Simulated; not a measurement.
# How far is PAW off for LaSe?

```
La Se
1.0
     0.00000    3.02400    3.02400
     3.02400    0.00000    3.02400
     3.02400    3.02400    0.00000
La Se
1 1
Direct
  0.00000 0.00000 0.00000
  0.50000 0.50000 0.50000
```

Atoms are numbered in the order listed.

The cell is COD entry 1537354, as deposited and not checked against the literature; nothing was relaxed.

No spin–orbit coupling, which matters for the heavy atoms here.

Levels of theory: DFT, PBE, PAW with the program's default frozen-core files, scalar-relativistic; DFT, PBE, all-electron PAW with datasets made for the crystal, scalar-relativistic; DFT, PBE, all-electron LAPW, scalar-relativistic.

For PAW: a Γ-centred 7×7×7 k mesh, Fermi–Dirac smearing of 0.02 eV, cutoff 420 eV, no spin polarisation. The crystal-made all-electron datasets (AE datasets) take a cutoff of 260 eV at this cell. LAPW targets a basis error of 0.25 meV/atom. The runs share mesh, smearing and spin set-up. Plane-wave (PAW) pressures include the program's estimate of the Pulay term.

Stress and pressure are positive in compression.

Levels count from the Fermi level.

| quantity | PAW | AE datasets | LAPW |
| --- | --- | --- | --- |
| pressure (GPa) | 2.15 | 2.17 | 2.17 |
| highest filled level at U (eV) | -0.561 | -0.561 | -0.561 |
| lowest empty level at U (eV) | 1.195 | 1.198 | 1.198 |
| highest filled level at Γ (eV) | -3.056 | -3.057 | -3.056 |
| lowest empty level at Γ (eV) | 0.019 | 0.018 | 0.018 |

PAW's pressure differs from the LAPW value by -0.02 GPa. Datasets made for the crystal and LAPW share parts of one code, so their agreement isn't an independent check.

Timing: 3 timed runs behind this (inputs of 2 atoms) needed 24 to 47 s of wall time each, on one thread (processor not recorded). Launch command: `dft run input.yaml --threads 1 --pin off --max-ram 2048MiB --backend cpu --events-out ev --progress --plain --runs-dir out`. The program was a development build.
